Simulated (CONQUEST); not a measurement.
## AlGaN2 under changes of volume

One of the cells (10.910 Å³/atom); the others are scaled copies at fixed shape and fractional positions:

```
CELL_PARAMETERS angstrom
3.14088 0.00000 0.00000
0.00000 3.14088 0.00000
0.00000 0.00000 4.42384
ATOMIC_POSITIONS crystal
Ga 0.00000 0.00000 0.00000
Al 0.50000 0.50000 0.50000
N 0.50000 0.00000 0.73826
N 0.00000 0.50000 0.26174
```

The cell comes from a database or a generator and needn't be the stable form of this composition.

* Program: CONQUEST 1.3
* Functional: PBEsol
* Potentials or basis: PseudoDojo NC PBEsol, DZP, grid of 36 × 36 × 48 points
* k mesh: 9 × 9 × 6
* Occupations: fermi-dirac, width 0.05 eV
* Spin: no spin polarisation

```csv
volume (Å³/atom),energy over the lowest point (meV/atom),pressure (GPa),gap on the mesh (eV),largest force (eV/Å)
10.256,43.70,17.1,3.36,0.038
10.474,23.68,12.4,3.26,0.033
10.692,9.76,7.9,3.10,0.055
10.910,1.90,3.6,2.94,0.048
11.129,0.00,-0.9,2.79,0.068
11.347,?,?,?,?
11.565,11.26,-7.3,2.49,0.073
```

What does the run at 11.347 Å³/atom give?

Energy over the lowest point 3.49 meV/atom; pressure -4.0 GPa; gap on the mesh 2.64 eV; largest force 0.072 eV/Å.

Worked out: A Birch-Murnaghan fit of order 3 (a polynomial in V^(-2/3)) to the other rows has its minimum at 11.10 Å³/atom with B0 = V·E''(V) = 200 GPa (rough, since the energies scatter) at fixed shape and positions, which overstates the stiffness. It gives 3.09 meV/atom at 11.347 Å³/atom, against the run's 3.49, and -dE/dV = -4.2 GPa, against -4.0. A parabola through the other rows of the gap, of slope -8.16 eV per unit of ln V there, gives 2.64 eV, against the run's 2.64.

Energies are extrapolated to zero smearing.

Caveats: an odd mesh through Γ misses points on the zone boundary, where band edges often lie; the basis of atomic orbitals isn't converged, which shifts pressures, moduli and gaps. Spin-orbit coupling on Ga is left out.

Timing: 7 timed runs behind this (PBEsol equation of state) took 2.5 to 2.8 min of wall time each (median 2.7 min), on one thread of Intel Xeon Platinum 8488C (Sapphire Rapids). Launch command: `OMP_NUM_THREADS=1 Conquest`. The hosts were shared with other jobs, which can slow a run.
